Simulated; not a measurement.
## Where the states of Fe3Si lie

```yaml
crystal:
  lattice:
    - [0.00000, 2.81369, 2.81369]
    - [2.81369, 0.00000, 2.81369]
    - [2.81369, 2.81369, 0.00000]
  atoms:
    - { symbol: Fe, position: [0.75000, 0.75000, 0.75000] }
    - { symbol: Fe, position: [0.25000, 0.25000, 0.25000] }
    - { symbol: Fe, position: [0.50000, 0.50000, 0.50000] }
    - { symbol: Si, position: [0.00000, 0.00000, 0.00000] }
```

Structure from Materials Project entry mp-2199 (possibly hypothetical), not relaxed further.

The magnetic state is the one reached from the start moments; no search over orders was made, so it needn't be the ground state.

These are results of DFT, r2SCAN, all-electron LAPW, scalar-relativistic, not measurements.

The runs use a Γ-centred 11×11×11 k mesh, Fermi–Dirac smearing of 0.08 eV, basis error target 0.5 meV/atom, spin-polarised from start moments Fe1 3, Fe2 3, Fe3 3 μB, ending with a cell moment of 6.61 μB.

States per eV and cell, averaged over 0.6 eV, from -5.8 to 3.6 eV, with energies (bin centres) from the Fermi level; empty bins are left out. The partial columns, the largest 3 alone, are projections on Löwdin-orthogonalised atomic shells (those that the program's projection atoms carry: the occupied ones and, for some elements, an empty d or f shell; other empty shells have no column), summed over atoms of an element and both spins. Weights on diffuse s and p shells depend on that basis and aren't pure angular character.

```json
{"E (eV)": "-5.6", "spin-up": "1.45", "spin-down": "0.49", "Fe 3d": "1.04", "Si 3p": "0.61", "Fe 4s": "0.23"}
{"E (eV)": "-5.0", "spin-up": "1.77", "spin-down": "0.57", "Fe 3d": "1.35", "Si 3p": "0.69", "Fe 4s": "0.25"}
{"E (eV)": "-4.4", "spin-up": "2.04", "spin-down": "0.88", "Fe 3d": "2.00", "Si 3p": "0.53", "Fe 4s": "0.32"}
{"E (eV)": "-3.8", "spin-up": "4.09", "spin-down": "1.72", "Fe 3d": "4.54", "Si 3p": "0.99", "Fe 4s": "0.15"}
{"E (eV)": "-3.2", "spin-up": "2.37", "spin-down": "0.49", "Fe 3d": "2.33", "Si 3p": "0.33", "Fe 4s": "0.09"}
{"E (eV)": "-2.6", "spin-up": "3.78", "spin-down": "1.45", "Fe 3d": "4.65", "Si 3p": "0.18", "Fe 4s": "0.21"}
{"E (eV)": "-2.0", "spin-up": "4.41", "spin-down": "2.37", "Fe 3d": "6.27", "Si 3p": "0.20", "Fe 4s": "0.10"}
{"E (eV)": "-1.4", "spin-up": "3.33", "spin-down": "3.37", "Fe 3d": "6.27", "Si 3p": "0.12", "Fe 4s": "0.04"}
{"E (eV)": "-0.8", "spin-up": "1.32", "spin-down": "0.99", "Fe 3d": "1.97", "Si 3p": "0.13", "Fe 4s": "0.07"}
{"E (eV)": "-0.2", "spin-up": "0.96", "spin-down": "2.81", "Fe 3d": "3.20", "Si 3p": "0.24", "Fe 4s": "0.15"}
{"E (eV)": "0.4", "spin-up": "0.73", "spin-down": "1.58", "Fe 3d": "1.88", "Si 3p": "0.22", "Fe 4s": "0.08"}
{"E (eV)": "1.0", "spin-up": "0.60", "spin-down": "0.36", "Fe 3d": "0.61", "Si 3p": "0.20", "Fe 4s": "0.05"}
{"E (eV)": "1.6", "spin-up": "0.51", "spin-down": "2.89", "Fe 3d": "2.96", "Si 3p": "0.23", "Fe 4s": "0.07"}
{"E (eV)": "2.2", "spin-up": "0.42", "spin-down": "4.87", "Fe 3d": "4.82", "Si 3p": "0.24", "Fe 4s": "0.06"}
{"E (eV)": "2.8", "spin-up": "0.32", "spin-down": "1.86", "Fe 3d": "1.59", "Si 3p": "0.35", "Fe 4s": "0.09"}
{"E (eV)": "3.4", "spin-up": "0.14", "spin-down": "0.89", "Fe 3d": "0.60", "Si 3p": "0.25", "Fe 4s": "0.05"}
```

Which of the resolved shells contributes most within 0.3 eV of the Fermi level?

Fe 3d, with 84 % of all states there; Si 3p follows with 7 %.

Where is the centre of the filled Fe 3d states between -14 eV and the top of the filled states?

-2.67 eV from the Fermi level.

Run time: the run behind this (4 atoms in its input) needed 2.1 min of wall time on one thread of AMD EPYC 9R45 (Zen 5), with a peak memory of 1.2 GiB. Command: `dft run input.yaml --threads 1 --pin off --max-ram 6144MiB --backend cpu --events-out ev --progress --plain --runs-dir out`. The host was shared, so the time is rough. The program was a development build.
